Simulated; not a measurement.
Theory: DFT PBE, scalar-relativistic, plane waves, PAW. All cells share a 420 eV cutoff and Γ-centred k meshes spaced at most about 0.3 Å⁻¹ (about 0.25 or finer for metals, 2π included). Spin is collinear in cells that carry moments; the others ran without spin or lost their moments.

Temperature and zero-point effects are left out.

Two forms of AlCo were relaxed alike.

A. (no moments)

```
CELL_PARAMETERS angstrom
2.69795 0.00000 0.00000
-1.34898 2.33650 0.00000
0.00000 0.00000 7.75120
ATOMIC_POSITIONS crystal
Al 0.00000 0.00000 0.00000
Al 0.00000 0.00000 0.50000
Co 0.33333 0.66667 0.25000
Co 0.66667 0.33333 0.75000
```

B. (parallel moments up to 0.7 μB)

```
CELL_PARAMETERS angstrom
3.74919 0.00000 0.00000
-1.87460 3.24690 0.00000
0.00000 0.00000 4.70786
ATOMIC_POSITIONS crystal
Al 0.33333 0.66667 0.25000
Al 0.66667 0.33333 0.75000
Co 0.00000 0.00000 0.50000
Co 0.00000 0.00000 0.00000
```

Problem. Which is lower in energy, and by how much?

Solution. A is lower, by 219 meV/atom. A has Al and Co ordered on dhcp sites, space group P6_3/mmc (No. 194), 12.2 Å³/atom and no gap on its mesh; B has the nickel arsenide type, space group P6_3/mmc (No. 194), 14.3 Å³/atom and no gap. Counting all near atoms (those within 1.25 times the shortest distance at each site), A has Al 12, Co 12 and B has Al 6, Co 8. Their magnetic states differ too. The denser one is the lower, and pressure would at first widen the difference. In A, Al is surrounded by 6 Co at 2.49 Å and 6 Al at 2.70 Å; Co has 6 Al at 2.49 Å and 6 Co at 2.70 Å. In B, Al has 6 Co at 2.46 Å; Co has 2 Co at 2.35 Å and 6 Al at 2.46 Å. Both come from invented guesses. The lowest form computed isn't among them: it has the caesium chloride type, space group Pm-3m (No. 221), 11.6 Å³/atom, is reached from a Materials Project cell and lies 0.35 eV/atom below the best shown.

A magnetic state wasn't ruled out in cells without spin, among them P6_3/mmc at 12.2 Å³/atom. Another magnetic order may lie lower. Cells relaxed within their symmetry can be saddle points. Some structure types and database cells were kept out of the candidates from the start, so a known form may be missing.
